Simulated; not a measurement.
# LiAg: the change of pressure with volume scale

Results calculated with an electronic-structure code, not measured. Periodic Kohn-Sham DFT of a crystal at fixed atoms, scaled to volume_scale times the given cell; pressure positive in compression, energy less spherical unpolarised free atoms, largest_vzz the field gradient of largest size among the nuclei.

The cell before it is scaled or strained (space group Pm-3m, No. 221):
```
LiAg
1.0
      3.1680     0.0000     0.0000
      0.0000     3.1680     0.0000
      0.0000     0.0000     3.1680
Li Ag
1 1
Direct
  0.00000 0.00000 0.00000
  0.50000 0.50000 0.50000
```

Settings of every row: method frozen-core PAW; functional LDA; relativity scalar; k mesh 13x13x13; filling fermi-dirac; smearing width 0.05 eV; wave cutoff 420 eV; paw set soft_2.

Atom start moment: 0 on all atoms.

Limits: PAW files made with PBE.

```
row  volume scale  V (Å³/atom)  pressure (GPa)
  1          0.94       14.944           -2.77
  2          0.96       15.261          -3.677
  3          0.98       15.579               ?
  4          0.99       15.738          -4.831
  5             1       15.897          -5.167
  6          1.01       16.056          -5.481
  7          1.02       16.215          -5.774
  8          1.04       16.533          -6.304
  9          1.06       16.851          -6.764
```

Question: what pressure should row 3 give?

Worked fit of pressure. Take u = (V_r/V)^(2/3) − 1 with V_r = 15.977 Å³ an atom, which is twice the finite (Eulerian) strain; such expansions in the strain, on which the Birch-Murnaghan equation of state is built, carry the rest volume and the bulk modulus. The shown rows have u = 0.04557, 0.03104, 0.0101, 0.00335, -0.00328, -0.00981, -0.02255, -0.03488. Least squares give pressure = −5.3277 + 47.28 × u + 183.14 × u² + 240 × u³ GPa; a parabola predicts inner rows, each left out in turn, worse (root mean square 0.0037 against 0.00062 GPa). The rows lie off it by 0.000, -0.001, 0.000, 0.000, 0.000, 0.000, -0.001, 0.000. The withheld row has u = 0.01696, so the fit gives −5.3277 + 47.28 × (0.01696) + 183.14 × (0.01696)² + 240 × (0.01696)³ = -4.472 GPa.

The calculation gave -4.472 GPa. The fit meets it to the printed digit.

Run times: 9 timed runs behind this (inputs of 2 atoms) took 2.9 to 11 s of wall time each (median 3 s), on one thread of Arm Neoverse V2. Launch command: `dft run input.yaml --threads 1 --pin off --max-ram 3072MiB --backend cpu --events-out ev --progress --plain --runs-dir out`. The hosts were shared, so the times are rough. The program was a development build.
